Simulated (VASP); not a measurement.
## Ca3AsCl3: single point with PBE

Ca3AsCl3:

```xyz
7
Lattice="5.7562 0.0000 0.0000 0.0000 5.7562 0.0000 0.0000 0.0000 5.7562" Properties=species:S:1:pos:R:3 pbc="T T T"
As   -0.0276    0.0302   -0.0079
Ca   -0.0079    0.0273    2.9196
Ca    0.0132    2.8787   -0.0038
Ca    2.8922   -0.0080   -0.0109
Cl   -0.0165    2.8445    2.9247
Cl    2.8623    2.9253   -0.0057
Cl    2.8870    0.0272    2.8860
```

The cell comes from a database or a generator and needn't be the stable form of this composition.

The cell isn't the ideal one: atoms moved at random, drawn with an rms of 0.05 Å.

```json
{
  "Program": "VASP 6.6.1",
  "Task": "single point",
  "Functional": "PBE",
  "Potentials or basis": "VASP PAW PBE potentials, release 64 (As, Ca_sv, Cl)",
  "Cutoff": "520 eV",
  "k mesh": "5 × 5 × 5",
  "Occupations": "fermi-dirac, width 0.05 eV",
  "Spin": "no spin polarisation",
  "Further INCAR settings": "ALGO = Normal; EDIFF = 1e-07; NBANDS = 37"
}
```

```yaml
Pressure: 0.6 GPa
Largest_force: 0.391 eV/Å
Band_gap_on_the_k_mesh: 1.82 eV, direct
```

Forces in eV/Å, atoms in the order of the input:
```
As   0.228 -0.173  0.267
Ca   0.025 -0.089 -0.274
Ca  -0.048  0.138  0.091
Ca  -0.199  0.086  0.056
Cl   0.016  0.163 -0.128
Cl   0.037 -0.107  0.020
Cl  -0.058 -0.018 -0.031
```

Levels at points of the mesh, in eV from the valence-band top:
```tsv
k point	band 26	band 27	band 28	band 29	band 30	band 31
(0.00, 0.00, 0.00)	-0.01	-0.01	0.00	1.82	1.82	1.82
```

Wall time 3.2 min on 1 thread of Intel(R) Xeon(R) 6975P-C (Granite Rapids), with other jobs on the host, peak memory 0.58 GiB.

Caveat: an odd mesh through Γ misses points on the zone boundary, where band edges often lie.
